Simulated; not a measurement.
## Ge: the effect of functional

Crystal: Ge.

```xyz
1
Lattice="1.4155 -2.6347 0.0000 1.4155 2.6347 0.0000 0.0000 0.0000 2.7337" Properties=species:S:1:pos:R:3 pbc="T T T"
Ge    1.4155    0.0000    0.0000
```

This isn't the form of Ge at room conditions, which is diamond.

The cell isn't the ideal one: volume scaled by 1.04.

Alike in all runs:

| Item | Value |
| --- | --- |
| Program | unnamed code |
| Task | single point |
| Potentials or basis | all-electron LAPW, scalar-relativistic |
| Cutoff | 239 eV (chosen from the basis error) |
| Basis error allowed | 0.001 eV/atom |
| k mesh | 11 × 11 × 10 |
| Occupations | fermi-dirac, width 0.05 eV |
| Spin | no spin polarisation |

```tsv
functional	pressure (GPa)
LDA	?
PBEsol	-6.1
r2SCAN	-5.3
```

Problem. What does the run with functional LDA give?

Solution. Pressure -7.5 GPa.

Timing: 3 timed runs behind this needed 12 to 22 s of wall time each, on one thread of Arm Neoverse N1 or Arm Neoverse V2. The hosts were shared with other jobs. The program was a development build.
